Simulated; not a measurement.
## ThSeO, space group P4/nmm: band-curvature effective masses by finite differences, step by step

With the program through its Python package.

Input file `thseo.extxyz`:
```text
6
Lattice="4.038 0.0 0.0 0.0 4.038 0.0 0.0 0.0 7.03" Properties=species:S:1:pos:R:3 pbc="T T T"
Th    0.00000000    2.01900000    1.26540000
Th    2.01900000    0.00000000    5.76460000
Se    0.00000000    2.01900000    4.42890000
Se    2.01900000    0.00000000    2.60110000
O     0.00000000    0.00000000    0.00000000
O     2.01900000    2.01900000    0.00000000
```

Interactive session:
```pycon
>>> import warnings
>>> import dft as az
>>> import numpy as np
>>> warnings.simplefilter("ignore", az.DeckWarning)
>>> thseo = az.Crystal.from_extxyz("thseo.extxyz")
>>> thseo.resolved().sites[-1]
Site(symbol='O', position=(0.5, 0.5, 0.0), moment=None, axis=None, held=None, saved=None)
>>> calculation = (
...     thseo.calculation()
...     .functional("PBEsol")
...     .kpoints(6, 6, 4)
...     .basis(16 * az.Ha)
...     .occupations("fixed")
... )
>>> # step 1: where the edges lie on the mesh
>>> done = calculation.band_table().run(threads=1, backend="cpu")
>>> data = done.report
>>> data["kweights"]
[0.006944444444444444, 0.013888888888888888, 0.006944444444444444, 0.027777777777777776, 0.05555555555555555, 0.027777777777777776, 0.027777777777777776, 0.05555555555555555, 0.027777777777777776, 0.013888888888888888, 0.027777777777777776, 0.013888888888888888, 0.027777777777777776, 0.05555555555555555, 0.027777777777777776, 0.05555555555555555, 0.1111111111111111, 0.05555555555555555, 0.027777777777777776, 0.05555555555555555, 0.027777777777777776, 0.027777777777777776, 0.05555555555555555, 0.027777777777777776, 0.027777777777777776, 0.05555555555555555, 0.027777777777777776, 0.006944444444444444, 0.013888888888888888, 0.006944444444444444]
>>> data["kpoints_frac"][:4]
[[0.0, 0.0, 0.0], [0.0, 0.0, 0.25], [0.0, 0.0, -0.5], [0.0, 0.16666666666666666, 0.0]]
>>> sorted(key for key in data if key.endswith("_ev"))
['band_edges_ev', 'eigenvalues_ev', 'energy_sigma0_ev', 'entropy_ts_ev', 'fermi_energy_ev', 'free_energy_ev', 'gap_by_band_count_ev', 'harris_foulkes_ev', 'internal_energy_ev', 'lagrangian_ev', 'lagrangian_sigma0_ev', 'loop_fermi_energy_ev', 'occupations_fermi_energy_ev', 'residual_norms_ev']
>>> levels = np.array(data["eigenvalues_ev"])
>>> filled = round(data["n_electrons"] / 2)
>>> edges = {"top filled band": (filled - 1, levels[:, filled - 1].argmax()), "lowest empty band": (filled, levels[:, filled].argmin())}
>>> gap = levels[:, filled].min() - levels[:, filled - 1].max()
>>> print(f"gap on the mesh {gap:.3f} eV")
gap on the mesh 0.662 eV
>>> if gap <= 0.05:
...     print("no gap: band-edge masses have no meaning here")
...     edges = {}
...
>>> reciprocal = 2 * np.pi * np.linalg.inv(done.lattice.cell_ang).T
>>> step = 0.008  # 1/A
>>> # second differences give the curvature tensor; masses are hbar^2/m_e = 7.61996 eV A^2 over its eigenvalues
>>> pairs = [(0, 1), (0, 2), (1, 2)]
>>> moves = [sign * axis for axis in np.eye(3) for sign in (-1, 1)]
>>> moves += [s1 * np.eye(3)[i] + s2 * np.eye(3)[j] for i, j in pairs for s1 in (1, -1) for s2 in (1, -1)]
>>> for name, (band, index) in edges.items():
...     together = int(np.sum(np.abs(levels[index] - levels[index, band]) < 2e-3))
...     print(name, "at k =", np.round(data["kpoints_frac"][index], 4), f"E = {levels[index, band]:.4f} eV, degeneracy {together}")
...     centre = np.array(data["kpoints_frac"][index]) @ reciprocal
...     points = [centre] + [centre + step * move for move in moves]
...     table = calculation.band_structure(points, intervals=1, cartesian=True).run(threads=1, backend="cpu").band_structure().channels[0].eigenvalues_ev
...     if together > 1:
...         level = np.flatnonzero(np.abs(levels[index] - levels[index, band]) < 2e-3)
...         along = (table[1, level] + table[2, level] - 2 * table[0, level]) / step ** 2
...         print("  degenerate level, no single mass tensor; masses of its branches along x:", np.round(7.61996 / along, 3), "m_e")
...         continue
...     e = table[:, band]
...     hessian = np.diag((e[1:7:2] + e[2:7:2] - 2 * e[0]) / step ** 2)
...     for (i, j), (pp, pm, mp, mm) in zip(pairs, e[7:].reshape(3, 4)):
...         hessian[i, j] = hessian[j, i] = (pp - pm - mp + mm) / (4 * step ** 2)
...     curvatures, axes = np.linalg.eigh(hessian)
...     slope = (e[2:7:2] - e[1:7:2]) / (2 * step)
...     print("  slope (eV A):", np.round(slope, 3) + 0.0, "" if np.abs(slope).max() < 0.05 else "- no extremum here, so these are local curvatures and no band-edge masses")
...     for curvature, axis in zip(curvatures, axes.T):
...         print(f"  principal mass {7.61996 / curvature:8.3f} m_e along", np.round(axis, 2) + 0.0)
...
top filled band at k = [0. 0. 0.] E = 13.3840 eV, degeneracy 2
  degenerate level, no single mass tensor; masses of its branches along x: [-0.182 -0.468] m_e
lowest empty band at k = [0. 0. 0.] E = 14.0462 eV, degeneracy 1
  slope (eV A): [0. 0. 0.]
  principal mass    1.101 m_e along [0. 0. 1.]
  principal mass    0.393 m_e along [-0.82  0.57  0.  ]
  principal mass    0.393 m_e along [-0.57 -0.82  0.  ]
```

The computed bands are complete only to about 2.4 eV above the Fermi level. With fixed filling the reported Fermi level is the top filled level among the k-points of the SCF. The structure is a deposited one; some such entries were measured under pressure or heat, so a shift against it needn't be the functional's error alone. Levels are Kohn-Sham eigenvalues on this mesh, without spin-orbit coupling. The masses are finite-difference curvatures at extrema found on a coarse mesh, which needn't be the true band edges; a step that is long against the gap makes them too heavy. At a valence maximum the curvature is negative (the hole mass is its size); mixed signs mark a saddle. Spin-orbit coupling is left out, and light masses scale with the Kohn-Sham gap. It ran for 32 s on 1 thread of Arm Neoverse V1, with other jobs on the host, peak memory 0.52 GiB.
